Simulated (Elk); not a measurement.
# Si₂Ni: eigenvalues along the path

```
Si Ni
1.0
     0.00000    2.69750    2.69750
     2.69750    0.00000    2.69750
     2.69750    2.69750    0.00000
Si Ni
2 1
Direct
  0.25000 0.25000 0.25000
  0.75000 0.75000 0.75000
  0.00000 0.00000 0.00000
```

Atom numbers follow the list: Si1, Si2, Ni3.

The geometry is COD entry 9009024, unchecked; take it as a test cell. It is an old determination, and later ones may differ.

Theory: DFT, PBE, all-electron APW+lo, Dirac cores, scalar-relativistic bands (Elk 11.2.3 with local patches).

The runs use a Γ-centred 11×11×11 k mesh, Fermi–Dirac smearing of 0.0272 eV, R·Kmax = 8 on the mean sphere radius, lmax = 10, spin-polarised from start moments Ni3 up (the moments died away, and the run ended non-magnetic); Elk's stock basis has no local orbital for empty d or f shells, so empty levels can lie too high; no run of a second program bears this one out, and levels, gaps and moments can depend on Elk's basis and start.

Path points, in fractions of the reciprocal vectors: Γ (0.000, 0.000, 0.000), X (0.500, 0.000, 0.500), U (0.625, 0.250, 0.625), K (0.375, 0.375, 0.750), L (0.500, 0.500, 0.500), W (0.500, 0.250, 0.750). Levels in eV from the Fermi level; bands 4 to 22, counted from the lowest band of the run. The gap is zero.

```
# k(1/Å) point b4 b5 b6 b7 b8 b9 b10 b11 b12 b13 b14 b15 b16 b17 b18 b19 b20 b21 b22
0.000 Γ -13.97 -5.28 -5.28 -5.28 -3.56 -3.56 -0.30 1.70 1.70 1.70 2.29 2.29 2.29 4.72 4.72 4.72 7.28 7.28 9.16
0.055 - -13.96 -5.30 -5.28 -5.28 -3.57 -3.56 -0.31 1.46 1.46 1.74 2.24 2.54 2.54 4.56 4.73 4.73 7.28 7.45 9.21
0.111 - -13.92 -5.35 -5.27 -5.27 -3.59 -3.55 -0.32 1.08 1.08 1.86 2.10 2.98 2.98 4.21 4.78 4.78 7.30 7.86 9.37
0.166 - -13.87 -5.43 -5.27 -5.27 -3.62 -3.54 -0.33 0.68 0.68 1.85 2.05 3.45 3.45 3.79 4.86 4.86 7.31 8.37 9.63
0.222 - -13.79 -5.54 -5.26 -5.26 -3.68 -3.53 -0.35 0.30 0.30 1.49 2.30 3.40 3.92 3.92 4.98 4.98 7.34 8.90 9.97
0.277 - -13.69 -5.67 -5.25 -5.25 -3.74 -3.51 -0.36 -0.07 -0.07 1.05 2.61 3.06 4.38 4.38 5.17 5.17 7.37 9.39 10.38
0.333 - -13.57 -5.82 -5.24 -5.24 -3.83 -3.49 -0.43 -0.43 -0.37 0.55 2.78 2.97 4.76 4.76 5.48 5.48 7.42 9.85 10.86
0.388 - -13.42 -5.97 -5.22 -5.22 -3.94 -3.46 -0.77 -0.77 -0.39 0.02 2.55 3.37 5.04 5.04 5.94 5.94 7.46 10.26 11.38
0.444 - -13.25 -6.13 -5.20 -5.20 -4.07 -3.43 -1.09 -1.09 -0.52 -0.39 2.35 3.80 5.28 5.28 6.49 6.49 7.52 10.62 11.95
0.499 - -13.06 -6.29 -5.18 -5.18 -4.23 -3.40 -1.40 -1.40 -1.04 -0.40 2.18 4.27 5.50 5.50 7.09 7.09 7.58 10.96 12.55
0.555 - -12.86 -6.45 -5.15 -5.15 -4.44 -3.37 -1.70 -1.70 -1.52 -0.40 2.03 4.77 5.73 5.73 7.64 7.73 7.73 11.27 13.18
0.610 - -12.63 -6.60 -5.11 -5.11 -4.69 -3.34 -1.97 -1.97 -1.95 -0.41 1.91 5.29 5.98 5.98 7.72 8.39 8.39 11.57 13.83
0.666 - -12.38 -6.74 -5.07 -5.07 -4.99 -3.31 -2.32 -2.23 -2.23 -0.41 1.80 5.82 6.23 6.23 7.79 9.08 9.08 11.86 14.50
0.721 - -12.11 -6.87 -5.34 -5.02 -5.02 -3.28 -2.62 -2.48 -2.48 -0.41 1.71 6.38 6.50 6.50 7.87 9.79 9.79 12.16 15.15
0.776 - -11.82 -6.99 -5.73 -4.97 -4.97 -3.25 -2.86 -2.71 -2.71 -0.41 1.63 6.78 6.78 6.94 7.94 10.51 10.51 12.46 14.57
0.832 - -11.52 -7.09 -6.14 -4.91 -4.91 -3.23 -3.05 -2.92 -2.92 -0.41 1.57 7.07 7.07 7.51 8.02 11.24 11.24 12.78 14.05
0.887 - -11.21 -7.18 -6.57 -4.85 -4.85 -3.20 -3.20 -3.11 -3.11 -0.41 1.52 7.36 7.36 8.06 8.08 11.92 11.92 13.10 13.64
0.943 - -10.89 -7.25 -7.00 -4.79 -4.79 -3.31 -3.28 -3.28 -3.18 -0.41 1.48 7.64 7.64 8.15 8.59 12.33 12.33 13.43 13.58
0.998 - -10.57 -7.41 -7.31 -4.72 -4.72 -3.42 -3.42 -3.39 -3.17 -0.41 1.45 7.90 7.90 8.20 9.07 12.24 12.24 13.78 14.10
1.054 - -10.27 -7.77 -7.35 -4.67 -4.67 -3.54 -3.54 -3.45 -3.16 -0.41 1.43 8.12 8.12 8.24 9.47 12.00 12.00 14.14 14.87
1.109 - -10.04 -8.04 -7.38 -4.63 -4.63 -3.62 -3.62 -3.48 -3.15 -0.41 1.42 8.26 8.27 8.27 9.74 11.82 11.82 14.50 15.29
1.165 X -9.95 -8.15 -7.39 -4.61 -4.61 -3.64 -3.64 -3.50 -3.15 -0.41 1.42 8.27 8.33 8.33 9.84 11.75 11.75 14.78 15.01
1.216 - -9.94 -8.14 -7.41 -4.66 -4.61 -3.65 -3.64 -3.45 -3.14 -0.39 1.45 7.77 8.28 8.85 9.83 11.65 11.68 14.83 15.13
1.268 - -9.91 -8.11 -7.49 -4.76 -4.61 -3.65 -3.63 -3.36 -3.12 -0.33 1.54 7.26 8.15 9.43 9.80 11.38 11.49 14.97 15.38
1.319 - -9.88 -8.07 -7.62 -4.88 -4.60 -3.67 -3.62 -3.24 -3.08 -0.25 1.71 6.79 7.95 9.75 10.04 11.01 11.19 15.18 15.26
1.371 - -9.82 -8.03 -7.79 -4.98 -4.58 -3.69 -3.60 -3.14 -3.03 -0.16 1.96 6.33 7.70 9.67 10.59 10.66 10.84 14.89 15.42
1.422 - -9.75 -8.11 -7.86 -5.05 -4.56 -3.72 -3.57 -3.06 -2.96 -0.06 2.29 5.90 7.40 9.57 10.16 10.45 11.32 14.48 15.61
1.473 - -9.67 -8.35 -7.78 -5.08 -4.54 -3.75 -3.54 -3.00 -2.88 0.03 2.70 5.50 7.08 9.43 9.73 10.03 12.00 14.08 15.67
1.525 - -9.57 -8.65 -7.67 -5.08 -4.52 -3.79 -3.50 -2.97 -2.79 0.12 3.17 5.12 6.74 9.26 9.31 9.61 12.70 13.69 15.69
1.576 U -9.46 -8.97 -7.54 -5.05 -4.49 -3.84 -3.46 -2.96 -2.68 0.20 3.71 4.77 6.39 8.91 9.06 9.18 13.31 13.42 15.72
1.631 - -9.43 -9.07 -7.47 -5.13 -4.42 -3.85 -3.45 -2.97 -2.62 0.27 3.90 4.55 6.38 8.39 8.98 9.48 13.21 13.60 15.57
1.686 - -9.42 -9.14 -7.36 -5.32 -4.30 -3.85 -3.45 -3.00 -2.56 0.42 4.10 4.19 6.53 7.80 8.84 9.93 13.15 13.67 15.18
1.741 - -9.43 -9.20 -7.21 -5.56 -4.19 -3.83 -3.45 -3.02 -2.49 0.66 3.71 4.38 6.72 7.27 8.68 10.42 13.13 13.65 14.66
1.796 - -9.45 -9.23 -7.03 -5.81 -4.12 -3.80 -3.47 -3.05 -2.45 0.96 3.23 4.67 6.65 7.07 8.48 10.94 13.14 13.56 14.14
1.851 - -9.46 -9.25 -6.82 -6.07 -4.08 -3.76 -3.49 -3.06 -2.41 1.33 2.75 4.98 6.21 7.27 8.28 11.47 13.12 13.35 13.74
1.906 - -9.47 -9.26 -6.58 -6.33 -4.06 -3.73 -3.50 -3.07 -2.40 1.72 2.30 5.31 5.81 7.44 8.12 11.96 12.80 13.29 13.59
1.960 - -9.47 -9.26 -6.58 -6.33 -4.06 -3.73 -3.50 -3.07 -2.40 1.72 2.30 5.31 5.81 7.44 8.12 11.96 12.80 13.29 13.59
2.015 - -9.46 -9.25 -6.82 -6.07 -4.08 -3.76 -3.49 -3.06 -2.41 1.33 2.75 4.98 6.21 7.27 8.28 11.47 13.12 13.35 13.74
2.070 - -9.45 -9.23 -7.03 -5.81 -4.12 -3.80 -3.47 -3.05 -2.45 0.96 3.23 4.67 6.65 7.07 8.48 10.94 13.14 13.56 14.14
2.125 - -9.43 -9.20 -7.21 -5.56 -4.19 -3.83 -3.45 -3.02 -2.49 0.66 3.71 4.38 6.72 7.27 8.68 10.42 13.13 13.65 14.66
2.180 - -9.42 -9.14 -7.36 -5.32 -4.30 -3.85 -3.45 -3.00 -2.56 0.42 4.10 4.19 6.53 7.80 8.84 9.93 13.15 13.67 15.18
2.235 - -9.43 -9.07 -7.47 -5.13 -4.42 -3.85 -3.45 -2.97 -2.62 0.27 3.90 4.55 6.38 8.39 8.98 9.48 13.21 13.60 15.57
2.290 K -9.46 -8.97 -7.54 -5.05 -4.49 -3.84 -3.46 -2.96 -2.68 0.20 3.71 4.77 6.39 8.91 9.06 9.18 13.31 13.42 15.72
2.346 - -9.34 -9.32 -7.37 -4.98 -4.46 -3.90 -3.40 -2.96 -2.53 0.29 4.35 4.41 6.00 8.49 8.72 8.82 12.90 14.24 15.80
2.402 - -9.71 -9.17 -7.19 -4.89 -4.42 -3.96 -3.34 -2.98 -2.37 0.38 4.08 5.03 5.60 8.09 8.26 8.56 12.53 15.09 15.92
2.458 - -10.08 -9.00 -7.00 -4.78 -4.38 -4.03 -3.26 -3.01 -2.19 0.47 3.78 5.21 5.76 7.72 7.82 8.27 12.17 15.96 16.05
2.514 - -10.44 -8.81 -6.80 -4.64 -4.34 -4.11 -3.17 -3.06 -2.00 0.57 3.50 4.82 6.49 7.39 7.39 7.98 11.85 15.25 16.31
2.570 - -10.80 -8.61 -6.59 -4.47 -4.29 -4.19 -3.11 -3.08 -1.78 0.69 3.25 4.44 6.92 6.97 7.39 7.68 11.56 14.39 16.56
2.626 - -11.14 -8.40 -6.38 -4.29 -4.27 -4.25 -3.16 -2.97 -1.54 0.82 3.03 4.06 6.57 6.68 7.38 8.08 11.34 13.51 16.86
2.683 - -11.46 -8.18 -6.18 -4.36 -4.20 -4.08 -3.22 -2.84 -1.28 0.97 2.83 3.69 6.19 6.40 7.09 8.75 11.22 12.63 17.19
2.739 - -11.77 -7.95 -5.99 -4.45 -4.14 -3.84 -3.28 -2.71 -1.01 1.14 2.65 3.34 5.83 6.14 6.80 9.25 11.33 11.76 16.88
2.795 - -12.07 -7.70 -5.82 -4.54 -4.09 -3.58 -3.33 -2.55 -0.72 1.32 2.49 2.99 5.48 5.88 6.52 9.45 10.91 11.76 15.94
2.851 - -12.34 -7.46 -5.67 -4.64 -4.04 -3.40 -3.26 -2.39 -0.41 1.53 2.35 2.66 5.16 5.65 6.25 9.42 10.07 12.42 15.03
2.907 - -12.60 -7.20 -5.55 -4.72 -3.98 -3.44 -2.94 -2.20 -0.08 1.76 2.23 2.35 4.86 5.42 6.00 9.27 9.29 13.08 14.15
2.963 - -12.83 -6.95 -5.45 -4.81 -3.92 -3.47 -2.57 -2.00 0.25 2.01 2.05 2.13 4.60 5.19 5.76 8.48 9.11 13.28 13.30
3.020 - -13.04 -6.70 -5.38 -4.89 -3.87 -3.50 -2.18 -1.78 0.60 1.77 2.04 2.28 4.36 4.98 5.53 7.73 8.92 12.47 12.83
3.076 - -13.24 -6.45 -5.33 -4.97 -3.81 -3.52 -1.76 -1.54 0.95 1.51 1.96 2.57 4.16 4.76 5.32 7.00 8.72 11.68 12.20
3.132 - -13.41 -6.22 -5.30 -5.04 -3.76 -3.54 -1.33 -1.30 1.28 1.29 1.89 2.86 4.00 4.54 5.11 6.32 8.51 10.92 11.57
3.188 - -13.56 -6.00 -5.28 -5.10 -3.71 -3.55 -1.04 -0.87 1.09 1.60 1.84 3.14 3.91 4.32 4.88 5.72 8.29 10.19 10.98
3.244 - -13.68 -5.80 -5.27 -5.15 -3.67 -3.56 -0.79 -0.40 0.96 1.79 1.88 3.37 3.90 4.14 4.55 5.26 8.07 9.50 10.46
3.300 - -13.78 -5.62 -5.27 -5.20 -3.63 -3.56 -0.57 0.08 0.91 1.76 2.08 3.39 3.99 4.07 4.13 5.01 7.85 8.85 10.01
3.356 - -13.87 -5.48 -5.27 -5.23 -3.60 -3.56 -0.41 0.55 0.99 1.73 2.20 3.18 3.54 4.18 4.30 4.86 7.64 8.27 9.64
3.413 - -13.92 -5.37 -5.27 -5.26 -3.58 -3.56 -0.33 1.02 1.20 1.71 2.26 2.86 3.02 4.42 4.50 4.78 7.46 7.77 9.38
3.469 - -13.96 -5.30 -5.28 -5.27 -3.57 -3.56 -0.31 1.45 1.49 1.70 2.29 2.51 2.55 4.63 4.66 4.73 7.33 7.42 9.22
3.525 Γ -13.97 -5.28 -5.28 -5.28 -3.56 -3.56 -0.30 1.70 1.70 1.70 2.29 2.29 2.29 4.72 4.72 4.72 7.28 7.28 9.16
3.578 - -13.96 -5.30 -5.27 -5.27 -3.56 -3.56 -0.31 1.44 1.61 1.61 2.38 2.38 2.56 4.67 4.67 4.70 7.36 7.36 9.21
3.631 - -13.93 -5.36 -5.26 -5.26 -3.57 -3.57 -0.34 1.06 1.43 1.43 2.57 2.57 3.00 4.54 4.54 4.64 7.59 7.59 9.36
3.684 - -13.88 -5.47 -5.25 -5.25 -3.58 -3.58 -0.43 0.76 1.22 1.22 2.77 2.77 3.45 4.39 4.39 4.56 7.93 7.93 9.60
3.737 - -13.80 -5.61 -5.23 -5.23 -3.59 -3.59 -0.65 0.61 1.01 1.01 2.94 2.94 3.85 4.28 4.28 4.48 8.34 8.34 9.93
3.790 - -13.71 -5.79 -5.20 -5.20 -3.61 -3.61 -0.97 0.59 0.79 0.79 3.01 3.01 4.06 4.28 4.28 4.57 8.81 8.81 10.35
3.843 - -13.60 -6.01 -5.17 -5.17 -3.62 -3.62 -1.33 0.58 0.58 0.66 2.96 2.96 3.99 4.43 4.43 4.89 9.32 9.32 10.84
3.896 - -13.47 -6.25 -5.13 -5.13 -3.63 -3.63 -1.69 0.36 0.36 0.77 2.84 2.84 3.85 4.68 4.68 5.28 9.87 9.87 11.41
3.950 - -13.31 -6.53 -5.09 -5.09 -3.64 -3.64 -2.04 0.15 0.15 0.89 2.69 2.69 3.69 5.01 5.01 5.66 10.44 10.44 12.04
4.003 - -13.14 -6.82 -5.05 -5.05 -3.64 -3.64 -2.36 -0.06 -0.06 1.02 2.54 2.54 3.53 5.37 5.37 6.06 11.04 11.04 12.72
4.056 - -12.95 -7.15 -5.01 -5.01 -3.64 -3.64 -2.64 -0.27 -0.27 1.15 2.40 2.40 3.38 5.77 5.77 6.45 11.67 11.67 13.40
4.109 - -12.74 -7.49 -4.98 -4.98 -3.63 -3.63 -2.89 -0.47 -0.47 1.28 2.27 2.27 3.23 6.19 6.19 6.86 12.31 12.31 14.01
4.162 - -12.51 -7.84 -4.95 -4.95 -3.60 -3.60 -3.10 -0.67 -0.67 1.39 2.16 2.16 3.09 6.64 6.64 7.28 12.97 12.97 14.31
4.215 - -12.27 -8.20 -4.92 -4.92 -3.57 -3.57 -3.29 -0.86 -0.86 1.49 2.06 2.06 2.97 7.10 7.10 7.71 13.59 13.59 14.13
4.268 - -12.01 -8.57 -4.90 -4.90 -3.53 -3.53 -3.44 -1.03 -1.03 1.57 1.98 1.98 2.87 7.58 7.58 8.16 13.70 13.84 13.84
4.321 - -11.73 -8.94 -4.88 -4.88 -3.56 -3.49 -3.49 -1.19 -1.19 1.65 1.92 1.92 2.78 8.06 8.06 8.63 13.19 13.36 13.36
4.374 - -11.44 -9.30 -4.87 -4.87 -3.65 -3.44 -3.44 -1.32 -1.32 1.70 1.87 1.87 2.71 8.55 8.55 9.11 12.64 12.77 12.77
4.427 - -11.15 -9.65 -4.86 -4.86 -3.72 -3.40 -3.40 -1.42 -1.42 1.74 1.84 1.84 2.66 9.01 9.01 9.59 12.10 12.22 12.22
4.480 - -10.87 -9.96 -4.85 -4.85 -3.75 -3.38 -3.38 -1.49 -1.49 1.76 1.82 1.82 2.63 9.39 9.39 10.03 11.62 11.79 11.79
4.533 L -10.72 -10.12 -4.85 -4.85 -3.77 -3.37 -3.37 -1.51 -1.51 1.77 1.81 1.81 2.62 9.55 9.55 10.26 11.38 11.61 11.61
4.588 - -10.71 -10.11 -4.87 -4.85 -3.78 -3.37 -3.37 -1.57 -1.53 1.50 1.84 2.15 2.69 9.39 9.50 10.14 11.47 11.71 11.80
4.643 - -10.68 -10.09 -4.91 -4.84 -3.83 -3.39 -3.39 -1.73 -1.58 1.27 1.91 2.57 2.89 9.04 9.28 10.01 11.55 12.08 12.23
4.698 - -10.62 -10.05 -4.99 -4.83 -3.92 -3.41 -3.40 -1.94 -1.67 1.13 1.97 3.03 3.23 8.61 8.90 10.02 11.61 12.60 12.74
4.753 - -10.55 -9.99 -5.10 -4.82 -4.05 -3.44 -3.42 -2.15 -1.78 1.06 2.01 3.52 3.67 8.18 8.46 10.11 11.68 13.19 13.28
4.808 - -10.45 -9.92 -5.24 -4.84 -4.19 -3.48 -3.44 -2.35 -1.89 1.05 2.05 4.04 4.19 7.76 8.00 10.25 11.77 13.79 13.82
4.863 - -10.34 -9.84 -5.40 -4.94 -4.31 -3.52 -3.45 -2.52 -2.00 1.09 2.07 4.58 4.75 7.37 7.55 10.43 11.88 14.32 14.37
4.918 - -10.20 -9.75 -5.58 -5.15 -4.34 -3.56 -3.45 -2.66 -2.11 1.18 2.10 5.13 5.34 7.01 7.12 10.65 12.01 14.61 14.75
4.973 - -10.05 -9.64 -5.78 -5.44 -4.31 -3.61 -3.46 -2.77 -2.20 1.30 2.12 5.65 5.88 6.73 6.75 10.92 12.16 14.46 14.66
5.028 - -9.89 -9.53 -5.99 -5.76 -4.25 -3.65 -3.47 -2.88 -2.28 1.45 2.14 5.98 6.10 6.55 6.86 11.23 12.32 14.11 14.33
5.082 - -9.71 -9.41 -6.19 -6.09 -4.17 -3.69 -3.48 -2.97 -2.34 1.61 2.16 5.79 5.95 6.90 7.37 11.58 12.50 13.73 13.97
5.137 - -9.52 -9.29 -6.41 -6.39 -4.08 -3.72 -3.50 -3.05 -2.39 1.78 2.18 5.48 5.76 7.36 7.95 11.97 12.67 13.37 13.64
5.192 - -9.34 -9.18 -6.70 -6.56 -3.99 -3.74 -3.52 -3.12 -2.42 1.95 2.20 5.19 5.59 7.79 8.49 12.36 12.75 13.09 13.43
5.247 - -9.17 -9.09 -6.94 -6.70 -3.90 -3.76 -3.56 -3.17 -2.45 2.09 2.21 4.96 5.47 8.14 8.96 12.53 12.63 13.09 13.43
5.302 - -9.05 -9.03 -7.11 -6.79 -3.82 -3.77 -3.61 -3.21 -2.46 2.19 2.22 4.81 5.39 8.37 9.30 12.44 12.46 13.41 13.53
5.357 W -9.01 -9.01 -7.17 -6.83 -3.78 -3.78 -3.64 -3.22 -2.47 2.23 2.23 4.76 5.37 8.45 9.42 12.39 12.39 13.58 13.58
5.410 - -9.16 -8.84 -7.25 -6.73 -3.83 -3.74 -3.64 -3.22 -2.48 1.78 2.70 4.41 5.74 8.45 9.43 12.15 12.54 13.48 13.79
5.463 - -9.31 -8.67 -7.40 -6.53 -3.88 -3.71 -3.64 -3.22 -2.50 1.37 3.20 3.91 6.34 8.44 9.45 11.89 12.56 13.53 14.04
5.516 - -9.44 -8.48 -7.55 -6.31 -3.95 -3.69 -3.64 -3.22 -2.55 1.00 3.43 3.72 6.99 8.42 9.49 11.61 12.47 13.74 14.32
5.569 - -9.55 -8.30 -7.69 -6.07 -4.04 -3.68 -3.64 -3.22 -2.61 0.67 2.98 4.26 7.66 8.41 9.54 11.31 12.33 14.01 14.60
5.622 - -9.66 -8.11 -7.81 -5.82 -4.13 -3.66 -3.64 -3.23 -2.70 0.38 2.58 4.82 8.36 8.39 9.60 10.99 12.19 14.33 14.89
5.675 - -9.74 -7.93 -7.91 -5.56 -4.24 -3.66 -3.64 -3.24 -2.80 0.14 2.23 5.39 8.37 9.07 9.66 10.64 12.06 14.67 15.16
5.728 - -9.82 -8.00 -7.76 -5.31 -4.35 -3.65 -3.64 -3.25 -2.92 -0.06 1.94 5.98 8.36 9.72 9.77 10.25 11.95 15.03 15.33
5.780 - -9.87 -8.06 -7.61 -5.06 -4.45 -3.65 -3.64 -3.29 -3.03 -0.22 1.71 6.56 8.34 9.77 9.82 10.46 11.87 15.20 15.40
5.833 - -9.91 -8.11 -7.49 -4.84 -4.54 -3.64 -3.64 -3.36 -3.11 -0.32 1.55 7.15 8.33 9.35 9.81 11.08 11.80 14.98 15.34
5.886 - -9.94 -8.14 -7.42 -4.68 -4.59 -3.64 -3.64 -3.45 -3.14 -0.39 1.45 7.73 8.33 8.84 9.83 11.56 11.77 14.83 15.12
5.939 X -9.95 -8.15 -7.39 -4.61 -4.61 -3.64 -3.64 -3.50 -3.15 -0.41 1.42 8.27 8.33 8.33 9.84 11.75 11.75 14.78 15.01
```

Timing: the Elk run behind this (3 atoms in its input) took 6.5 min (wall time) on one thread of Arm Neoverse V1. The command was `OMP_NUM_THREADS=1 elk`. The host was shared with other jobs, which can slow a run.
